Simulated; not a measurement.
A relaxation computed with an electronic-structure code, from input to last step.

```yaml
crystal:
  lattice:
    - [-6.5576974968, -6.5576974968, 6.5576974968]
    - [6.5576974968, -6.5576974968, -6.5576974968]
    - [6.5576974968, 6.5576974968, 6.5576974968]
  atoms:
    - { symbol: Au, position: [0.2617001059, 0.0105728798, 0.7611547345], spin: 0.2 }
    - { symbol: Cd, position: [0.0, 0.0, 0.0] }
    - { symbol: Cd, position: [0.5, 0.75, 0.75] }
    - { symbol: Cd, position: [0.25, 0.75, 0.0] }
    - { symbol: Cd, position: [0.0, 0.75, 0.25] }
    - { symbol: Cd, position: [0.75, 0.0, 0.25] }
    - { symbol: Cd, position: [0.5, 0.0, 0.5] }
    - { symbol: Cd, position: [0.0, 0.25, 0.75] }
    - { symbol: Cd, position: [0.75, 0.5, 0.75] }
    - { symbol: Cd, position: [0.5, 0.5, 0.0] }
    - { symbol: Cd, position: [0.25, 0.5, 0.25] }
    - { symbol: Cd, position: [0.0, 0.5, 0.5] }
    - { symbol: Cd, position: [0.75, 0.75, 0.5] }
    - { symbol: Cd, position: [0.75, 0.25, 0.0] }
    - { symbol: Cd, position: [0.5, 0.25, 0.25] }
    - { symbol: Cd, position: [0.25, 0.25, 0.5] }
    - { symbol: Te, position: [0.246858253, 0.7505734699, 0.7463316936], spin: 0.2 }
    - { symbol: Te, position: [0.0, 0.75, 0.0] }
    - { symbol: Te, position: [0.5, 0.5, 0.75] }
    - { symbol: Te, position: [0.25, 0.5, 0.0] }
    - { symbol: Te, position: [0.0, 0.5, 0.25] }
    - { symbol: Te, position: [0.75, 0.75, 0.25] }
    - { symbol: Te, position: [0.5, 0.75, 0.5] }
    - { symbol: Te, position: [-0.0104664671, -0.0112259454, 0.7351985077], spin: 0.2 }
    - { symbol: Te, position: [0.75, 0.25, 0.75] }
    - { symbol: Te, position: [0.5048962913, 0.2658728379, 0.0152993168], spin: 0.2 }
    - { symbol: Te, position: [0.25, 0.25, 0.25] }
    - { symbol: Te, position: [0.0, 0.25, 0.5] }
    - { symbol: Te, position: [0.75, 0.5, 0.5] }
    - { symbol: Te, position: [0.75, 0.0, 0.0] }
    - { symbol: Te, position: [0.5, 0.0, 0.25] }
    - { symbol: Te, position: [0.2542264776, 0.0052811755, 0.5032729109], spin: 0.2 }
  host:
    lattice:
      - [0.0, 3.2788487484, 3.2788487484]
      - [3.2788487484, 0.0, 3.2788487484]
      - [3.2788487484, 3.2788487484, 0.0]
    atoms:
      - { symbol: Cd, position: [0.0, 0.0, 0.0] }
      - { symbol: Te, position: [0.75, 0.75, 0.75] }
basis:
  ecutwfc: 500
  xc_grid: 3
kpoints:
  mp_grid: { grid: [2, 2, 2], shift: [0.5, 0.5, 0.5] }
hamiltonian:
  xc: r2scan
scf:
  occupations: { method: gaussian, width: 0.01 }
output:
  forces: true
  stress: false
  eigenvalues: true
  populations: true
  charged_corrections:
    defect_position: [0.25, 0.0, 0.75]
    epsilon: [[10.7202, 0.0, 0.0], [0.0, 10.7202, 0.0], [0.0, 0.0, 10.7202]]
  write_density: true
  write_potential: true
  elf: true
  volumetric_format: npy
magnetization:
  spin_polarized: true
relax:
  adjacent_minimum: "off"
  f_tol: 0.025
  max_steps: 45
```

```bash
dft run input.yaml --threads 8 --pin off --max-ram 20480MiB --backend cpu --events-out ev --progress --plain --runs-dir out
```

The calculation used DFT r2SCAN, scalar-relativistic, plane waves, PAW.

The cell holds a point defect: Au on a Cd site (a), neutral.

Of 4 frames 4 are shown, positions in Å and forces in eV/Å; the SCF threshold varies from step to step.

```xyz
32
Lattice="-6.5577 -6.5577 6.5577 6.5577 -6.5577 -6.5577 6.5577 6.5577 6.5577" Properties=species:S:1:pos:R:3:forces:R:3 pbc="T T T" step=1 free_energy_over_end_meV_per_atom=9.73
Au    3.3446    3.2059    6.6382    0.0535   -0.0030   -0.0140
Cd    0.0000    0.0000    0.0000   -0.1699   -0.1479   -0.1098
Cd    6.5577   -3.2788    3.2788    0.0685    0.0544   -0.0806
Cd    3.2788   -6.5577   -3.2788   -0.0901   -0.0835   -0.1016
Cd    6.5577   -3.2788   -3.2788    0.1325   -0.0797    0.1134
Cd   -3.2788   -3.2788    6.5577   -0.0066    0.0229    0.0618
Cd    0.0000    0.0000    6.5577    0.0127    0.0142    0.0168
Cd    6.5577    3.2788    3.2788   -0.0994    0.0381    0.0754
Cd    3.2788   -3.2788    6.5577   -0.0112   -0.0447   -0.0269
Cd    0.0000   -6.5577    0.0000    0.1950   -0.2189   -0.1897
Cd    3.2788   -3.2788    0.0000    0.0195    0.0112   -0.0093
Cd    6.5577    0.0000    0.0000    0.0071    0.0094   -0.0175
Cd    3.2788   -6.5577    3.2788   -0.3263    0.3093   -0.2998
Cd   -3.2788   -6.5577    3.2788    0.1576    0.1009   -0.1121
Cd    0.0000   -3.2788    3.2788    0.1790    0.1721    0.1897
Cd    3.2788    0.0000    3.2788    0.0245   -0.0094   -0.0223
Te    8.1974   -1.6466    1.5910    0.3972   -0.2745   -0.0752
Te    4.9183   -4.9183   -4.9183    0.0076   -0.0181   -0.0060
Te    4.9183   -1.6394    4.9183    0.0265    0.0034   -0.0110
Te    1.6394   -4.9183   -1.6394   -0.0177    0.0342   -0.0352
Te    4.9183   -1.6394   -1.6394   -0.0084   -0.0397    0.0116
Te    1.6394   -8.1971    1.6394    0.0175   -0.0684   -0.0581
Te    4.9183   -4.9183    1.6394    0.0043    0.0249   -0.0385
Te    4.8162    4.9635    4.8262    0.3824   -0.6811    0.9064
Te    1.6394   -1.6394    8.1971    0.0188    0.0394    0.0168
Te   -1.4671   -4.9541    1.6678   -1.1615    0.2677   -0.2361
Te    1.6394   -1.6394    1.6394   -0.0240    0.0141   -0.0635
Te    4.9183    1.6394    1.6394    0.0019   -0.0123   -0.0149
Te    1.6394   -4.9183    4.9183    0.0239    0.0635    0.0378
Te   -4.9183   -4.9183    4.9183    0.0205   -0.0029   -0.0670
Te   -1.6394   -1.6394    4.9183   -0.0168   -0.0124   -0.0336
Te    1.6678    1.5985    4.9328    0.1814    0.5170    0.1933
32
Lattice="-6.5577 -6.5577 6.5577 6.5577 -6.5577 -6.5577 6.5577 6.5577 6.5577" Properties=species:S:1:pos:R:3:forces:R:3 pbc="T T T" step=2 free_energy_over_end_meV_per_atom=0.68
Au    3.3366    3.2153    6.6312   -0.0455    0.0788   -0.1373
Cd   -0.0235   -0.0208   -0.0156   -0.0318    0.0052   -0.0671
Cd    6.5773   -3.2675    3.2566    0.0595    0.0354   -0.0441
Cd    3.2638   -6.5731   -3.2991   -0.0307   -0.0156   -0.0322
Cd    6.5822   -3.2916   -3.2595    0.0070   -0.0563    0.0275
Cd   -3.2781   -3.2796    6.5640    0.0214   -0.0516   -0.0659
Cd    0.0130    0.0143    6.5515    0.0540    0.0273   -0.0624
Cd    6.5399    3.2847    3.2934   -0.0488    0.0708    0.0163
Cd    3.2808   -3.2833    6.5563    0.0387    0.0431    0.0561
Cd    0.0071   -6.5712   -0.0129   -0.0447    0.0797    0.0428
Cd    3.2803   -3.2769   -0.0045   -0.0222   -0.0099   -0.0004
Cd    6.5731   -0.0107    0.0042    0.0322   -0.0580    0.0338
Cd    3.2652   -6.5529    3.2754    0.0838   -0.0653    0.0498
Cd   -3.2602   -6.5475    3.2656    0.0029   -0.0070    0.0152
Cd    0.0049   -3.2671    3.2866   -0.0545   -0.0420   -0.0822
Cd    3.2742    0.0099    3.2838   -0.0621    0.0278    0.0382
Te    8.2665   -1.6927    1.5706   -0.0361    0.0117    0.0351
Te    4.9230   -4.9228   -4.9166    0.0268    0.0291    0.0240
Te    4.9238   -1.6427    4.9097   -0.0144   -0.0175   -0.0335
Te    1.6372   -4.9136   -1.6499    0.0171   -0.0414    0.0179
Te    4.9216   -1.6463   -1.6394    0.0345    0.0380   -0.0227
Te    1.6415   -8.2120    1.6303   -0.0240    0.0718    0.0572
Te    4.9200   -4.9125    1.6320   -0.0095   -0.0325    0.0405
Te    4.8489    4.8688    4.9620   -0.0579   -0.0191   -0.0022
Te    1.6421   -1.6329    8.2025   -0.0327   -0.0374   -0.0055
Te   -1.6493   -4.9050    1.6195    0.0972    0.0010    0.0042
Te    1.6350   -1.6337    1.6261    0.0222   -0.0052    0.0499
Te    4.9216    1.6348    1.6367    0.0326   -0.0146   -0.0053
Te    1.6422   -4.9061    4.9262   -0.0311   -0.0565   -0.0512
Te   -4.9159   -4.9220    4.9053   -0.0300   -0.0171    0.0493
Te   -1.6442   -1.6365    4.9141    0.0197    0.0414    0.0365
Te    1.7065    1.6894    4.9690    0.0270   -0.0154    0.0196
32
Lattice="-6.5577 -6.5577 6.5577 6.5577 -6.5577 -6.5577 6.5577 6.5577 6.5577" Properties=species:S:1:pos:R:3:forces:R:3 pbc="T T T" step=3 free_energy_over_end_meV_per_atom=0.06
Au    3.2859    3.2708    6.5725   -0.0035    0.0013   -0.0053
Cd   -0.0350   -0.0309   -0.0117    0.0166    0.0059    0.0167
Cd    6.5979   -3.2707    3.2542   -0.0135   -0.0168    0.0080
Cd    3.2717   -6.5653   -3.2947    0.0162    0.0110    0.0249
Cd    6.6020   -3.2931   -3.2500   -0.0007    0.0336   -0.0235
Cd   -3.2725   -3.2853    6.5561    0.0002    0.0074    0.0020
Cd    0.0414    0.0256    6.5399   -0.0121   -0.0119    0.0212
Cd    6.5257    3.2874    3.3056    0.0114   -0.0215   -0.0147
Cd    3.2866   -3.2838    6.5605   -0.0065    0.0091   -0.0159
Cd   -0.0316   -6.5415    0.0076    0.0050   -0.0139   -0.0160
Cd    3.2879   -3.2813   -0.0022   -0.0035   -0.0055    0.0021
Cd    6.5999   -0.0331    0.0082   -0.0008    0.0228   -0.0247
Cd    3.2991   -6.5766    3.2934   -0.0173    0.0168   -0.0178
Cd   -3.2693   -6.5492    3.2638   -0.0075   -0.0134    0.0075
Cd   -0.0302   -3.2912    3.2573    0.0068    0.0139    0.0119
Cd    3.2666    0.0137    3.2836    0.0254   -0.0227   -0.0200
Te    8.2700   -1.6847    1.5976    0.0102   -0.0134   -0.0071
Te    4.9363   -4.9109   -4.9057   -0.0124   -0.0249   -0.0047
Te    4.9258   -1.6471    4.8997   -0.0046    0.0117    0.0190
Te    1.6348   -4.9229   -1.6383   -0.0053    0.0176   -0.0012
Te    4.9305   -1.6395   -1.6448    0.0084   -0.0150    0.0116
Te    1.6397   -8.1871    1.6311    0.0005   -0.0217    0.0204
Te    4.9309   -4.9246    1.6406    0.0238    0.0144   -0.0126
Te    4.8521    4.8635    4.9678   -0.0088    0.0107   -0.0045
Te    1.6317   -1.6499    8.2046    0.0147    0.0163    0.0026
Te   -1.6958   -4.8806    1.5974   -0.0216   -0.0052    0.0070
Te    1.6356   -1.6450    1.6384   -0.0133    0.0053   -0.0124
Te    4.9360    1.6226    1.6286   -0.0180    0.0097    0.0234
Te    1.6394   -4.9154    4.9043    0.0052   -0.0199    0.0201
Te   -4.9241   -4.9349    4.9250    0.0081    0.0059   -0.0146
Te   -1.6293   -1.6273    4.9227   -0.0074   -0.0090   -0.0196
Te    1.7174    1.6844    4.9621    0.0042    0.0014    0.0163
32
Lattice="-6.5577 -6.5577 6.5577 6.5577 -6.5577 -6.5577 6.5577 6.5577 6.5577" Properties=species:S:1:pos:R:3:forces:R:3 pbc="T T T" step=4 free_energy_over_end_meV_per_atom=0.00
Au    3.2894    3.2722    6.5653   -0.0018    0.0053   -0.0121
Cd   -0.0328   -0.0268   -0.0149    0.0031    0.0041    0.0016
Cd    6.5982   -3.2681    3.2576   -0.0017    0.0001    0.0035
Cd    3.2692   -6.5634   -3.2876    0.0006    0.0045    0.0103
Cd    6.6004   -3.2956   -3.2539   -0.0002    0.0050   -0.0090
Cd   -3.2726   -3.2834    6.5572   -0.0002    0.0042   -0.0006
Cd    0.0406    0.0187    6.5409   -0.0018   -0.0070    0.0036
Cd    6.5262    3.2896    3.3018    0.0003   -0.0031   -0.0056
Cd    3.2854   -3.2835    6.5591   -0.0029    0.0024   -0.0060
Cd   -0.0303   -6.5415    0.0099    0.0010   -0.0001    0.0010
Cd    3.2857   -3.2824    0.0003   -0.0027   -0.0018    0.0021
Cd    6.5982   -0.0285    0.0113    0.0003    0.0084   -0.0025
Cd    3.2973   -6.5658    3.2821   -0.0025    0.0114   -0.0125
Cd   -3.2650   -6.5561    3.2723    0.0065   -0.0083    0.0085
Cd   -0.0292   -3.2937    3.2584    0.0017   -0.0029    0.0013
Cd    3.2677    0.0049    3.2812    0.0057   -0.0110   -0.0062
Te    8.2735   -1.6857    1.5965    0.0009   -0.0008    0.0010
Te    4.9313   -4.9168   -4.9070    0.0018    0.0006    0.0017
Te    4.9263   -1.6453    4.9053    0.0001   -0.0058   -0.0032
Te    1.6301   -4.9175   -1.6367    0.0042   -0.0021    0.0003
Te    4.9367   -1.6464   -1.6377   -0.0079    0.0051   -0.0047
Te    1.6390   -8.1898    1.6347   -0.0008   -0.0023   -0.0033
Te    4.9404   -4.9188    1.6355   -0.0110   -0.0012    0.0018
Te    4.8493    4.8735    4.9587    0.0012   -0.0114    0.0113
Te    1.6373   -1.6472    8.2065   -0.0019   -0.0032   -0.0001
Te   -1.7026   -4.8821    1.5993    0.0035   -0.0021    0.0017
Te    1.6295   -1.6456    1.6349    0.0049   -0.0009   -0.0008
Te    4.9306    1.6244    1.6341    0.0014   -0.0005   -0.0006
Te    1.6398   -4.9191    4.9070   -0.0023    0.0073    0.0016
Te   -4.9198   -4.9326    4.9221   -0.0015   -0.0014    0.0041
Te   -1.6304   -1.6307    4.9191   -0.0014    0.0020    0.0079
Te    1.7177    1.6791    4.9620    0.0035    0.0055    0.0036
```

It took 12 min on 8 threads of Intel(R) Xeon(R) Platinum 8259CL CPU @ 2.50GHz (Skylake/Cascade Lake) (shared host), peak memory 17 GiB.

The state reached may not be the lowest one. Spin-orbit coupling is left out, which matters for the bands of heavy elements.